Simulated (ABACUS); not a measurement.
Runs of ABACUS 3.10.1 on PtS. It takes space group P4_2/mmc (No. 131, tetragonal). The conventional cell has a = 3.494 Å, b = 3.494 Å, c = 6.116 Å, α = 90.00°, β = 90.00°, γ = 90.00°. Pt (site symmetry mmm) has 4 S at 2.32 Å as nearest neighbours. S (site symmetry -4m2) is surrounded by 4 Pt at 2.32 Å. The cell comes from a database or a generator and needn't be the stable form of this composition.

```tsv
task	level	potentials or basis	cell	k mesh	cutoff (eV)	max steps of the relaxation	force threshold	optimiser	stress threshold	held in the relaxation	pressure (GPa)	relaxed volume (Å³/atom)
relaxation of cell and atoms	BLYP+D2	PseudoDojo NC SR 0.4.1 PBE standard, DZP LCAO (the cutoffs set its grid)	relaxed	6 × 6 × 4	1361	60	0.02 eV/Å	cg	0.5 kbar	shape	0.0	18.94
relaxation of cell and atoms	BLYP+D3(BJ)	PseudoDojo NC SR 0.4.1 PBE standard, DZP LCAO (the cutoffs set its grid)	relaxed	6 × 6 × 4	1361	60	0.02 eV/Å	cg	0.5 kbar	shape	0.0	19.25
single point	PBEsol	SG15 ONCV 1.2 PBE, plane waves	as given	6 × 6 × 4	1143	-	-	-	-	-	-2.0	-
relaxation of cell and atoms	BLYP	PseudoDojo NC SR 0.4.1 PBE standard, DZP LCAO (the cutoffs set its grid)	relaxed	6 × 6 × 4	1361	60	0.02 eV/Å	cg	0.5 kbar	shape	0.0	(a)
relaxation of cell and atoms	BLYP+D3	PseudoDojo NC SR 0.4.1 PBE standard, DZP LCAO (the cutoffs set its grid)	relaxed	6 × 6 × 4	1361	60	0.02 eV/Å	cg	0.5 kbar	shape	0.0	19.42
relaxation of cell and atoms	BLYP+D3(BJ)+ABC	PseudoDojo NC SR 0.4.1 PBE standard, DZP LCAO (the cutoffs set its grid)	relaxed	6 × 6 × 4	1361	60	0.02 eV/Å	cg	0.5 kbar	shape	0.0	(b)
```

Alike in all rows: no spin polarisation; smearing fermi-dirac 0.05 eV.

Q: Estimate the missing entries.

A: (a) 20.57; (b) 19.36.

Caveats: the potentials were made for another functional, which shifts forces and pressure; the atomic orbitals were generated for these runs and aren't a published set (some runs); the shape was held while the volume relaxed (some runs); the basis of atomic orbitals isn't converged, which shifts pressures, moduli and gaps (some runs).

Timing: 6 timed runs behind this (inputs of 4 atoms) took 14 to 29 s of wall time each (median 25 s), on 4 MPI ranks of Intel Xeon 6975P-C (Granite Rapids). Among them: BLYP+D2 cell relaxation, 14 s; BLYP+D3(BJ) cell relaxation, 22 s; PBEsol band structure, 24 s; BLYP cell relaxation, 25 s; BLYP+D3 cell relaxation, 27 s. Launch command: `OMP_NUM_THREADS=1 mpirun -np 4 abacus > log`. This isn't a like-for-like benchmark. The hosts were shared with other jobs.
